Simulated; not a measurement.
# Settings compared: ScCuO₂

Input:

```yaml
crystal:
  lattice:
    - [3.21122146, 0.0, 0.0]
    - [-1.60561073, 2.78100236, 0.0]
    - [0.0, 0.0, 11.35543626]
  atoms:
    - { symbol: Cu, position: [0.3333, 0.6667, 0.25] }
    - { symbol: Cu, position: [0.6666, 0.3333, 0.75] }
    - { symbol: Sc, position: [0.0, 0.0, 0.0] }
    - { symbol: Sc, position: [0.0, 0.0, 0.5] }
    - { symbol: O, position: [0.3333, 0.6667, 0.08969] }
    - { symbol: O, position: [0.6666, 0.3333, 0.58969] }
    - { symbol: O, position: [0.3333, 0.6667, 0.41031] }
    - { symbol: O, position: [0.6667, 0.3334, 0.91031] }
  symmetry: { tolerance: 0.0003 }
kpoints:
  mp_grid: { grid: [6, 6, 2], shift: [0, 0, 0] }
magnetization:
  spin_polarized: false
scf:
  occupations: { method: fermi_dirac }
hamiltonian:
  pseudopotentials: { kind: paw }
  xc: r2scan
  hubbard:
    projectors: all-electron-ortho-atomic
    sites: [{ species: Cu, l: d, u_eff: 2.59 }]
basis:
  ecutwfc: 500
output:
  forces: true
  stress: true
  eigenvalues: true
```

Run with:

```bash
dft run input.yaml --threads 1 --pin off --max-ram 2560MiB --backend cpu --events-out ev --progress --plain --runs-dir out
```

Origin of the cell: a database entry, scaled a little.

The smearing width isn't typed, so it takes its default of 0.1 eV.

Output of this run (shortened):

```
SCF iter   1: F=—  HF=-19827.213719 eV  Δρ=6.41e-2  dr2=3.14e0  dr2_τ=3.44e-1
SCF iter   2: F=—  HF=-19827.506472 eV  Δρ=4.88e-2  dr2=1.37e0  dr2_τ=4.78e-2  defer=14
SCF iter   3: F=—  HF=-19827.522866 eV  Δρ=2.31e-2  dr2=4.11e-1  dr2_τ=1.78e-2  defer=2
SCF iter   4: F=—  HF=-19827.604358 eV  Δρ=9.03e-3  dr2=6.41e-2  dr2_τ=3.09e-3  defer=6
SCF iter   5: F=—  HF=-19827.624454 eV  Δρ=2.83e-3  dr2=4.69e-3  dr2_τ=5.13e-4  defer=6
SCF iter   6: F=—  HF=-19827.625415 eV  Δρ=7.12e-4  dr2=4.97e-4  dr2_τ=2.49e-5  defer=7
SCF iter   7: F=—  HF=-19827.625620 eV  Δρ=5.51e-4  dr2=2.34e-4  dr2_τ=1.34e-5  defer=7
SCF iter   8: F=—  HF=-19827.625611 eV  Δρ=7.01e-5  dr2=3.38e-6  dr2_τ=1.44e-7  defer=7
SCF iter   9: F=—  HF=-19827.625592 eV  Δρ=2.64e-5  dr2=4.93e-7  dr2_τ=2.87e-8  defer=7
SCF iter  10: F=-19827.625592 eV  HF=-19827.625592 eV  Δρ=3.14e-6  dr2=1.77e-8  dr2_τ=5.45e-10
SCF 1 converged in 10 iterations: F = -19827.625592 eV  dr2 = 1.77e-8
SCF converged after 10 iterations
Free energy (F): -19827.625592 eV
Harris-Foulkes:  -19827.625592 eV  (|F-HF|=1.53e-9)
Internal energy: -19827.625591 eV  (E = F + TS)
E sigma→0 (E₀):  -19827.625592 eV
Entropy (-TS):   -0.000000 eV (-0.000 meV/atom)
Fermi energy:    10.576755 eV
--- Per-component energies (eV) ---
  E_band       = -1356.610543
  E_kinetic    = 1834.291196
  E_local      = -13218.236400  (includes V_loc(G=0)·N_el)
  E_nonlocal   = 1151.579971
  E_hartree    = 5592.973448
  E_xc         = -663.625789
  E_vxc        = -957.568375  (∫ρ·V_xc dr)
  E_hubbard    = 0.687043  (on-site DFT+U / exact-exchange correction)
  E_vhub       = -23.744322  (the Hubbard potential's part of the band-sum identity)
  E_paw        = -5934.913261  (= ΣΔE_a)
  E_vpaw       = -1392.334022  (= ΣTr[D̂ρ^β])
  E_aug_tail   = 0.004237  (compensation charges beyond the density's cutoff)
  E_vtau       = 63.447707  (kinetic-family band-sum trace: ∫τ·v_τ [+ j·A + Jᵃ·Aᵃ] dr)
  E_ewald      = -8589.179073
  E_core_change = -1.206963  (= ΣΔE_core)
  E_smearing   = -0.000000  (= −TS)
  Σ components = -19827.625592   (vs F -19827.625592, Δ=0.00e0)
[… 5 lines left out …]
  atom   5  O     -0.000000    -0.000000    -0.225726
  atom   6  O      0.000000     0.000000    -0.225726
  atom   7  O      0.000000    -0.000000     0.225726
  atom   8  O      0.000000     0.000000     0.225726
  max |Σ_I F_I| component: 1.16e-17 eV/Å
--- Stress (GPa, compression-positive) ---
        0.152087       0.000000       0.000000
        0.000000       0.152087      -0.000000
        0.000000      -0.000000       2.661569
  P = ⅓ Tr σ = 0.9886 GPa (9.886 kbar)
Occupation matrices written to <dir>
```

The same input was run again with these changes:

1. `basis.ecutwfc` 500 → "200 eV"; `hamiltonian.xc` r2scan → pbe
2. `scf.n_extra_bands` default → 2; `scf.initial_density.chi_scale` default → 0.3; `kpoints.mp_grid.shift` [0, 0, 0] → [0.5, 0.5, 0.5]
3. `crystal.symmetry` { tolerance: 0.0003 } → { detect: false }; `scf.occupations.method` fermi_dirac → tetrahedron_uncorrected; `basis.ecutrho_ratio` default → 4
4. `basis.xc_grid` default → 4; `scf.initial_density.chi_scale` default → 0.1

| run | end | SCF iterations | P (GPa) | max force component (eV/Å) | moment (μB) | ΔE(σ→0) (meV/atom) |
| --- | --- | --- | --- | --- | --- | --- |
| base | converged | 10 | 0.99 | 0.226 | – | 0 |
| 1 | converged | 10 | 12.35 | 2.617 | – | – |
| 2 | converged | 12 | 0.99 | 0.226 | – | -0.04 |
| 3 | converged | 11 | 0.99 | 0.226 | – | 0.00 |
| 4 | converged | 10 | 0.99 | 0.226 | – | 0.00 |

Energies are compared only where functional, datasets, charge and starting cell are the same.

Not properties of the system: run 1 (too coarse or loose: `basis.ecutwfc` = "200 eV").

Run 1: the cutoff lies below the datasets' advice.
Run 2: the k mesh keeps only part of the crystal's symmetry.

The base run took 7.6 s on 1 thread of Intel(R) Xeon(R) 6975P-C (Granite Rapids), with other jobs on the host, peak memory 0.78 GiB, from the program's own first density.
